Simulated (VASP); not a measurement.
# CdTe (P1) in VASP: convergence with PREC

Aim: find how far PREC must go before the results for CdTe settle, at PBE. This setting moves, with any that are tied to it; all else stays.

Program: VASP 6.6.1. These are calculated values, not measurements. Logs are shortened: lines on timing, memory, paths and dates and some standing lists are left out, and cuts for length are marked.

### Step 1. The cell of the first run

The typed cell holds 2 atoms: a = 4.533 Å, b = 4.533 Å, c = 4.533 Å, α = 60.00°, β = 60.00°, γ = 60.00°.

The cell isn't the ideal one: atoms moved at random, drawn with an rms of 0.02 Å.

### Step 2. With PREC Low

Contents of INCAR:

```
  PREC = Low
  ENCUT = 520
  EDIFF = 1E-6
  ISMEAR = 0
  SIGMA = 0.02
  LREAL = F
  LASPH = T
  NELM = 80
  ALGO = Normal
  ISIF = 2
  LWAVE = F
  LCHARG = F
  GGA = PE
```

Contents of KPOINTS:

```
Automatic mesh
0
Gamma
  5 5 5
```

Contents of POSCAR:

```
CdTe
1.0
    0.0000000000      3.2050000000      3.2050000000
    3.2050000000      0.0000000000      3.2050000000
    3.2050000000      3.2050000000      0.0000000000
Te Cd
1 1
Direct
    0.7529420000      0.7511910000      0.7483340000
   -0.0026720000     -0.0025400000     -0.0028320000
```

Potentials or basis: VASP PAW PBE potentials, release 64 (Te, Cd).

Command:

```bash
cat potpaw_PBE.64/Te/POTCAR potpaw_PBE.64/Cd/POTCAR > POTCAR
mpirun -np 1 vasp_std > vasp.out
```

OUTCAR:

```text
PREC = Low
   ENCUT = 520
   EDIFF = 1E-6
   ISMEAR = 0
   LREAL = F
   LASPH = T
   NELM = 80
   ISIF = 2
   GGA = PE

 Found     63 irreducible k-points:

 Following reciprocal coordinates:
            Coordinates               Weight
  0.000000  0.000000  0.000000      1.000000
  0.200000  0.000000  0.000000      2.000000
  0.000000  0.200000  0.000000      2.000000
  0.000000  0.000000  0.200000      2.000000
  0.200000  0.200000  0.200000      2.000000
  0.400000  0.000000  0.000000      2.000000
   k-points           NKPTS =     63   k-points in BZ     NKDIM =     63   number of bands    NBANDS=     13
   number of dos      NEDOS =    301   number of ions     NIONS =      2
   total plane-waves  NPLWV =  21952
   dimension x,y,z NGX =    28 NGY =   28 NGZ =   28
   dimension x,y,z NGXF=    28 NGYF=   28 NGZF=   28
   ions per type =               1   1
   NGX,Y,Z   is equivalent  to a cutoff of  10.27, 10.27, 10.27 a.u.
   NGXF,Y,Z  is equivalent  to a cutoff of  10.27, 10.27, 10.27 a.u.
 SYSTEM =  unknown system
   PREC   = low       normal or accurate (medium, high low for compatibility)
   ISTART =      0    job   : 0-new  1-cont  2-samecut
   ICHARG =      2    charge: 1-file 2-atom 10-const
   ISPIN  =      1    spin polarized calculation?
   LNONCOLLINEAR =      F non collinear calculations
   LSORBIT =      F    spin-orbit coupling
   LASPH  =      T    aspherical Exc in radial PAW
   ENCUT  =  520.0 eV  38.22 Ry    6.18 a.u.   8.43  8.43  8.43*2*pi/ulx,y,z
   NELM   =     80;   NELMIN=  2; NELMDL= -5     # of ELM steps
   EDIFF  = 0.1E-05   stopping-criterion for ELM
   LREAL  =      F    real-space projection
   EDIFFG = 0.1E-04   stopping-criterion for IOM
   NSW    =      0    number of steps for IOM
   IBRION =     -1    ionic relax: 0-MD 1-quasi-New 2-CG
   NFREE  =      0    steps in history (QN), initial steepest desc. (CG)
   ISIF   =      2    stress and relaxation
   ISYM   =      2    0-nonsym 1-usesym 2-fastsym
   POTIM  = 0.5000    time-step for ionic-motion
   TEBEG  =    0.0;   TEEND  =   0.0 temperature during run
   PSTRESS=    0.0 pullay stress
   NELECT =      18.0000    total number of electrons
   NUPDOWN=      -1.0000    fix difference up-down
   EMIN   =  10.00;   EMAX   =-10.00  energy-range for DOS
   EFERMI =   0.00;   METHOD = LEGACY
   ISMEAR =     0;   SIGMA  =   0.02  broadening in eV -4-tet -1-fermi 0-gaus
   EFERMI_NEDOS =   21; number of points for ismear=-14 and -15
   IALGO  =     38    algorithm
   IMIX   =      4    mixing-type and parameters
     AMIX     =   0.40;   BMIX     =  1.00
     AMIX_MAG =   1.60;   BMIX_MAG =  1.00
  volume/ion in A,a.u.               =      32.92       222.17
  Fermi-wavevector in a.u.,A,eV,Ry     =   1.062497  2.007828 15.359610  1.128899
  Thomas-Fermi vector in A             =   2.197950
   LORBIT       =      0    0 simple, 1 ext, 2 COOP (PROOUT), +10 PAW based schemes
   GGA     = PE    functional components
   LHFCALC =     F    Hartree Fock is set to
   AEXX    =    0.0000 exact exchange contribution
   IVDW    =     0    specifies the selected vdW correction
   LEPSILON=     F    determine dielectric tensor
   LRPA    =     F    only Hartree local field effects (RPA)
 non-spin polarized calculation
 Gauss-broadening in eV      SIGMA  =   0.02
  energy-cutoff  :      520.00
  volume of cell :       65.84
 maximum number of plane-waves:      1807
   NGX = 17   NGY = 17   NGZ = 17

 number of electron      18.0000319 magnetization

 Free energy of the ion-electron system (eV)
  ---------------------------------------------------
  ext. energy  EPLUGINS =         0.00000000
  ---------------------------------------------------
  free energy    TOTEN  =        -4.70468670 eV

  energy without entropy =       -4.70468670  energy(sigma->0) =       -4.70468670

 E-fermi :   2.8153     XC(G=0):  -8.7273

 val. band max:        2.6871469885   @ k =   0.0000   0.0000   0.0000
 cond. band min:       3.5343695038   @ k =   0.0000   0.0000   0.0000
 fundamental gap:      0.8472225153
 Fermi energy:         2.8153457263

 k-point     1 :       0.0000    0.0000    0.0000
  band No.  band energies     occupation
      1      -8.7052      2.00000
      2      -5.7762      2.00000
      3      -5.7485      2.00000
      4      -5.7406      2.00000
      5      -5.4700      2.00000
      6      -5.4697      2.00000
      7       2.6256      2.00000
      8       2.6759      2.00000
      9       2.6871      2.00000
     10       3.5344      0.00000
     11       7.2145      0.00000
     12       7.2238      0.00000
     13       7.2706      0.00000

 k-point     2 :       0.2000    0.0000    0.0000
  band No.  band energies     occupation
      1      -8.5582      2.00000
      2      -5.7467      2.00000
      3      -5.7238      2.00000
      4      -5.6145      2.00000
      5      -5.4713      2.00000
      6      -5.4694      2.00000
      7       0.4820      2.00000
      8       2.2994      2.00000
      9       2.3636      2.00000
     10       4.6646      0.00000
     11       7.6130      0.00000
     12       7.6410      0.00000
     13       7.7403      0.00000

 k-point     3 :       0.0000    0.2000    0.0000
  band No.  band energies     occupation
      1      -8.5576      2.00000
      2      -5.7455      2.00000
      3      -5.7204      2.00000
      4      -5.6180      2.00000
      5      -5.4715      2.00000
      6      -5.4696      2.00000
      7       0.4733      2.00000
      8       2.2974      2.00000
      9       2.3672      2.00000
     10       4.6711      0.00000
     11       7.6107      0.00000
     12       7.6425      0.00000
     13       7.7466      0.00000

 k-point     4 :       0.0000    0.0000    0.2000
  band No.  band energies     occupation
      1      -8.5568      2.00000
      2      -5.7434      2.00000
      3      -5.7162      2.00000
      4      -5.6229      2.00000
      5      -5.4717      2.00000
      6      -5.4701      2.00000
      7       0.4614      2.00000
      8       2.2969      2.00000
      9       2.3699      2.00000
     10       4.6797      0.00000
     11       7.6163      0.00000
     12       7.6374      0.00000
     13       7.7534      0.00000

 k-point     5 :       0.2000    0.2000    0.2000
  band No.  band energies     occupation
      1      -8.5534      2.00000
      2      -5.7173      2.00000
      3      -5.7105      2.00000
      4      -5.6469      2.00000
      5      -5.4729      2.00000
      6      -5.4728      2.00000
      7       0.4074      2.00000
      8       2.3301      2.00000
      9       2.3476      2.00000
     10       4.7163      0.00000
     11       7.6459      0.00000
     12       7.6845      0.00000
     13       7.7101      0.00000

 k-point     6 :       0.4000    0.0000    0.0000
  band No.  band energies     occupation
      1      -8.3217      2.00000
      2      -5.7077      2.00000
      3      -5.6939      2.00000
      4      -5.4648      2.00000
      5      -5.4581      2.00000
      6      -5.2052      2.00000
      7      -1.5678      2.00000
      8       1.8648      2.00000
      9       1.9524      2.00000
     10       4.5281      0.00000
     11       7.7671      0.00000
     12       7.9181      0.00000
     13       9.5613      0.00000

 [... further k-points ...]

------------------------ aborting loop because EDIFF is reached ----------------------------------------

  FORCE on cell =-STRESS in cart. coord.  units (eV):
  Direction    XX          YY          ZZ          XY          YZ          ZX
  --------------------------------------------------------------------------------------
  -------------------------------------------------------------------------------------
  Total        1.8449372      1.8427923      1.8391652      0.2468676      0.1396778      0.1841329
  in kB       44.8929416     44.8407505     44.7524922      6.0070403      3.3987852      4.4805155
  external PRESSURE =      44.8287281 kB  Pullay stress =       0.0000000 kB

 VOLUME and BASIS-vectors are now :
 -----------------------------------------------------------------------------
  energy-cutoff  :      520.00
  volume of cell :       65.84
      direct lattice vectors                 reciprocal lattice vectors
     0.000000000  3.205000000  3.205000000    -0.156006240  0.156006240  0.156006240
     3.205000000  0.000000000  3.205000000     0.156006240 -0.156006240  0.156006240
     3.205000000  3.205000000  0.000000000     0.156006240  0.156006240 -0.156006240

 POSITION                                       TOTAL-FORCE (eV/Angst)
 -----------------------------------------------------------------------------------
      4.80598      4.81159      4.82075        -0.100567     -0.129477     -0.170423
      6.39278      6.39236      6.39330         0.100567      0.129477      0.170423
 -----------------------------------------------------------------------------------
    total drift:                                0.009843      0.010125      0.009744

  FREE ENERGIE OF THE ION-ELECTRON SYSTEM (eV)
  ---------------------------------------------------
  free  energy   TOTEN  =        -4.7046867050 eV

  energy  without entropy=       -4.7046867050  energy(sigma->0) =       -4.70468670
```

OSZICAR:

```text
N       E                     dE             d eps       ncg     rms          rms(c)
DAV:   1     0.103321093544E+03    0.10332E+03   -0.84773E+03  1646   0.120E+03
DAV:   2    -0.831534779645E+00   -0.10415E+03   -0.10031E+03  1823   0.278E+02
DAV:   3    -0.489790280849E+01   -0.40664E+01   -0.40575E+01  1963   0.581E+01
DAV:   4    -0.493725814590E+01   -0.39355E-01   -0.39351E-01  2303   0.504E+00
DAV:   5    -0.493740123725E+01   -0.14309E-03   -0.14309E-03  1963   0.270E-01    0.602E+00
DAV:   6    -0.471972801299E+01    0.21767E+00   -0.46285E-01  1868   0.933E+00    0.486E+00
DAV:   7    -0.470346301996E+01    0.16265E-01   -0.13055E-01  1928   0.271E+00    0.183E+00
DAV:   8    -0.470423202203E+01   -0.76900E-03   -0.11935E-02  1713   0.153E+00    0.550E-01
DAV:   9    -0.470457575638E+01   -0.34373E-03   -0.99071E-04  1931   0.387E-01    0.137E-01
DAV:  10    -0.470464615853E+01   -0.70402E-04   -0.14144E-04  1718   0.122E-01    0.569E-02
DAV:  11    -0.470468859463E+01   -0.42436E-04   -0.88729E-05  1726   0.745E-02    0.377E-02
DAV:  12    -0.470468702719E+01    0.15674E-05   -0.42726E-06  1923   0.224E-02    0.222E-02
DAV:  13    -0.470468670498E+01    0.32221E-06   -0.73439E-07  1249   0.499E-03
   1 F= -.47046867E+01 E0= -.47046867E+01  d E =-.129358E-21
```

stdout:

```text
POSCAR found type information on POSCAR TeCd
 POSCAR found :  2 types and       2 ions
 scaLAPACK will be used
 LDA part: xc-table for (Slater+PW92), standard interpolation
 POSCAR, INCAR and KPOINTS ok, starting setup
 FFT: planning ... GRIDC
 FFT: planning ... GRID_SOFT
 FFT: planning ... GRID
 WAVECAR not read
 entering main loop
```

It took 34 s on 1 thread of Intel Xeon Platinum 8375C at 2.90GHz (Ice Lake), shared host; peak memory 0.16 GiB.

Results:

```
Free energy            : -4.7047 eV
Pressure               : 4.5 GPa
Largest force          : 0.236 eV/Å
Band gap on the k mesh : 0.85 eV, direct
```

### Step 3. With PREC Medium

Changes to INCAR since step 2:

```diff
@@ -1,2 +1,2 @@
-  PREC = Low
+  PREC = Medium
   ENCUT = 520
```

KPOINTS is that of step 2.

POSCAR is that of step 2.

Potentials or basis: VASP PAW PBE potentials, release 64 (Te, Cd).

Command:

```bash
cat potpaw_PBE.64/Te/POTCAR potpaw_PBE.64/Cd/POTCAR > POTCAR
mpirun -np 1 vasp_std > vasp.out
```

Wall time 27 s (1 thread of Intel Xeon Platinum 8375C at 2.90GHz (Ice Lake), shared host); peak memory 0.16 GiB.

What came out:

```yaml
Free_energy: -4.7040 eV
Pressure: 4.5 GPa
Largest_force: 0.230 eV/Å
Band_gap_on_the_k_mesh: 0.85 eV, direct
```

### Step 4. With PREC Single

Changes to INCAR since step 3:

```diff
@@ -1,2 +1,2 @@
-  PREC = Medium
+  PREC = Single
   ENCUT = 520
```

KPOINTS is that of step 3.

POSCAR is that of step 3.

Command:

```bash
cat potpaw_PBE.64/Te/POTCAR potpaw_PBE.64/Cd/POTCAR > POTCAR
mpirun -np 1 vasp_std > vasp.out
```

Wall time 42 s (1 thread of Intel Xeon Platinum 8375C at 2.90GHz (Ice Lake), shared host); peak memory 0.17 GiB.

Results:

- Free energy: -4.7037 eV
- Pressure: 4.5 GPa
- Largest force: 0.229 eV/Å
- Band gap on the k mesh: 0.85 eV, direct

### Step 5. With PREC Normal

Changes to INCAR since step 4:

```diff
@@ -1,2 +1,2 @@
-  PREC = Single
+  PREC = Normal
   ENCUT = 520
```

KPOINTS is that of step 4.

POSCAR is that of step 4.

Command:

```bash
cat potpaw_PBE.64/Te/POTCAR potpaw_PBE.64/Cd/POTCAR > POTCAR
mpirun -np 1 vasp_std > vasp.out
```

Wall time 31 s (1 thread of Intel Xeon Platinum 8375C at 2.90GHz (Ice Lake), shared host); peak memory 0.19 GiB.

What came out:

| Item | Value |
| --- | --- |
| Free energy | -4.7035 eV |
| Pressure | 4.5 GPa |
| Largest force | 0.228 eV/Å |
| Band gap on the k mesh | 0.85 eV, direct |

### Step 6. With PREC High

Changes to INCAR since step 5:

```diff
@@ -1,2 +1,2 @@
-  PREC = Normal
+  PREC = High
   ENCUT = 520
```

KPOINTS is that of step 5.

POSCAR is that of step 5.

Potentials or basis: VASP PAW PBE potentials, release 64 (Te, Cd).

Command:

```bash
cat potpaw_PBE.64/Te/POTCAR potpaw_PBE.64/Cd/POTCAR > POTCAR
mpirun -np 1 vasp_std > vasp.out
```

Run time: 50 s. Hardware: 1 thread of Intel Xeon Platinum 8375C at 2.90GHz (Ice Lake), shared host; peak memory 0.18 GiB.

What came out:

```yaml
Free_energy: -4.7036 eV
Pressure: 4.5 GPa
Largest_force: 0.229 eV/Å
Band_gap_on_the_k_mesh: 0.85 eV, direct
```

### Step 7. With PREC Accurate

Changes to INCAR since step 6:

```diff
@@ -1,2 +1,2 @@
-  PREC = High
+  PREC = Accurate
   ENCUT = 520
```

KPOINTS is that of step 6.

POSCAR is that of step 6.

Command:

```bash
cat potpaw_PBE.64/Te/POTCAR potpaw_PBE.64/Cd/POTCAR > POTCAR
mpirun -np 1 vasp_std > vasp.out
```

Run time: 53 s. Hardware: 1 thread of Intel Xeon Platinum 8375C at 2.90GHz (Ice Lake), shared host; peak memory 0.24 GiB.

It converged, with:

```yaml
Free_energy: -4.7034 eV
Pressure: 4.5 GPa
Largest_force: 0.228 eV/Å
Band_gap_on_the_k_mesh: 0.85 eV, direct
```

### Step 8. The series at a glance

```csv
PREC,"energy less the tightest run, at zero smearing (meV/atom)",largest force (eV/Å),SCF cycles,CPU time (s),peak memory (GiB)
Low,-0.62,0.236,13,33,0.16
Medium,-0.29,0.230,13,26,0.16
Single,-0.15,0.229,13,41,0.17
Normal,-0.01,0.228,13,30,0.19
High,-0.05,0.229,13,49,0.18
Accurate,0.00,0.228,13,53,0.24
```

Against the tightest run, the energy stays within 1 meV/atom from Low on; the largest force stays within 0.005 eV/Å from Medium on. The tightest run that finished is the yardstick and may itself not be fully converged.

Caveats: spin-orbit coupling is left out, which moves the levels of the heavy elements.
